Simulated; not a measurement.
**ZrCl4: 37Cl NMR of the central transition**

Cell: a structure deposited in the COD, its atoms then relaxed with PBE in this cell.

```cif
data_structure
_symmetry_space_group_name_H-M 'P 1'
_symmetry_Int_Tables_number 1
_cell_length_a 10.3200
_cell_length_b 10.3200
_cell_length_c 10.3200
_cell_angle_alpha 90.000
_cell_angle_beta 90.000
_cell_angle_gamma 90.000
_cell_volume 1099.10
loop_
_atom_site_label
_atom_site_type_symbol
_atom_site_fract_x
_atom_site_fract_y
_atom_site_fract_z
_atom_site_occupancy
Zr1 Zr 0.12969 0.12969 0.12969 1
Zr2 Zr 0.37031 0.87031 0.62969 1
Zr3 Zr 0.62969 0.37031 0.87031 1
Zr4 Zr 0.87031 0.62969 0.37031 1
Zr5 Zr 0.87031 0.87031 0.87031 1
Zr6 Zr 0.62969 0.12969 0.37031 1
Zr7 Zr 0.37031 0.62969 0.12969 1
Zr8 Zr 0.12969 0.37031 0.62969 1
Cl9 Cl 0.25949 0.25949 0.25949 1
Cl10 Cl 0.24051 0.74051 0.75949 1
Cl11 Cl 0.75949 0.24051 0.74051 1
Cl12 Cl 0.74051 0.75949 0.24051 1
Cl13 Cl 0.74051 0.74051 0.74051 1
Cl14 Cl 0.75949 0.25949 0.24051 1
Cl15 Cl 0.24051 0.75949 0.25949 1
Cl16 Cl 0.25949 0.24051 0.75949 1
Cl17 Cl 0.99696 0.99869 0.25483 1
Cl18 Cl 0.50304 0.00131 0.75483 1
Cl19 Cl 0.49696 0.50131 0.74517 1
Cl20 Cl 0.00304 0.49869 0.24517 1
Cl21 Cl 0.25483 0.99696 0.99869 1
Cl22 Cl 0.75483 0.50304 0.00131 1
Cl23 Cl 0.74517 0.49696 0.50131 1
Cl24 Cl 0.24517 0.00304 0.49869 1
Cl25 Cl 0.99869 0.25483 0.99696 1
Cl26 Cl 0.00131 0.75483 0.50304 1
Cl27 Cl 0.50131 0.74517 0.49696 1
Cl28 Cl 0.49869 0.24517 0.00304 1
Cl29 Cl 0.00304 0.00131 0.74517 1
Cl30 Cl 0.49696 0.99869 0.24517 1
Cl31 Cl 0.50304 0.49869 0.25483 1
Cl32 Cl 0.99696 0.50131 0.75483 1
Cl33 Cl 0.74517 0.00304 0.00131 1
Cl34 Cl 0.24517 0.49696 0.99869 1
Cl35 Cl 0.25483 0.50304 0.49869 1
Cl36 Cl 0.75483 0.99696 0.50131 1
Cl37 Cl 0.00131 0.74517 0.00304 1
Cl38 Cl 0.99869 0.24517 0.49696 1
Cl39 Cl 0.49869 0.25483 0.50304 1
Cl40 Cl 0.50131 0.75483 0.99696 1
```

Atom numbers follow the list; atoms alike are taken as one site, whose name carries the number of the first.

Computed with an electronic-structure code: DFT, PBE, plane waves and PAW, scalar-relativistic, 420 eV cutoff, Γ-centred 3×3×3 k-points, Fermi–Dirac smearing 0.02 eV.

37Cl has I = 3/2 and Q = -63.93 mb (Pyykkö 2018); at 14.1 T its Larmor frequency is ν₀ = 49.0 MHz. Only the quadrupole interaction is simulated: positions count from each site's isotropic chemical shift, and shift anisotropy, dipolar and J coupling are left out.

Question: What does the 37Cl spectrum (static powder) show for each site?

Answer: 

| site | first shell | C_Q (MHz) | η | P_Q (MHz) | δ_QIS (ppm) | breadth (kHz) |
| --- | --- | --- | --- | --- | --- | --- |
| Cl9 | 1 Zr at 2.32 Å | -7.66 | 0.00 | 7.66 | -611 | 156 |
| Cl17 | 1 Zr at 2.32 Å | -7.92 | 0.04 | 7.92 | -653 | 172 |

δ_QIS = −(ν_Q²/30ν₀²)[I(I+1) − 3/4](1 + η²/3) × 10⁶ ppm with ν_Q = 3|C_Q|/[2I(2I−1)]; it falls as 1/B₀² in ppm, and the breadth as 1/B₀ in kHz.

An axis of threefold or higher order runs through Cl9, so V_zz lies along it and η is zero. At Cl17 V_zz points along its bond to Zr (within 1°).

Without spin–orbit coupling (the program notes it for Zr) the gradients can shift by some per cent, and by up to a factor of two, as the program warns.

The run behind this (40 atoms in its input) needed 3.1 min of wall time on one thread of Intel Xeon 6975P-C (Granite Rapids), with a peak memory of 2 GiB. The command was `dft run input.yaml --threads 1 --pin off --max-ram 3072MiB --backend cpu --events-out ev --progress --plain --runs-dir out`. The host was shared with other jobs. The program was a development build.
